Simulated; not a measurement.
**K₂Se: pressure coefficient of the gap from its deformation potential**

These are results of an electronic-structure code, DFT r2SCAN, scalar-relativistic, plane waves, PAW, not measurements. Cutoff 500 eV, mesh 6×6×6 in the first runs.

The relaxed cell is Fm-3m with a = 7.676 Å. An equation of state gives B0 = 17.6 GPa at V0 = 37.781 Å³/atom, and gaps on the k mesh of 2.616 eV at 36.559 Å³/atom, 2.549 eV at 37.690 Å³/atom, 2.484 eV at 38.820 Å³/atom.

Q: Predict dE_g/dP at zero pressure, and compare with cells relaxed under pressure.

A: A parabola in ln V through the three points has the slope a = dE_g/d ln V = -2.19 eV at V0. Since dP = −B d ln V, dE_g/dP = −a/B = 124.9 meV/GPa. Separate runs under pressure gave gaps (over the zone) of 2.191 eV at -1.96 GPa, 2.549 eV at 0.04 GPa, 2.755 eV at 2.07 GPa, a slope of 142.0 meV/GPa at zero. The routes differ mostly because these pressure steps are large for so soft a crystal: the volume goes from 44.26 to 34.34 Å³/atom, B changes on the way, and a ln V at the volumes of these runs gives 140.1 meV/GPa by the same parabola. Compression widens this gap. Pressure coefficients of semilocal functionals are as a rule better than their gaps.

Run times: 17 of the runs behind this (inputs of 3 atoms) took 4.7 to 25 s of wall time each (median 7.4 s), on one thread of Intel Xeon Platinum 8488C (Sapphire Rapids), where recorded. Some hosts were shared, and the program was a development build.
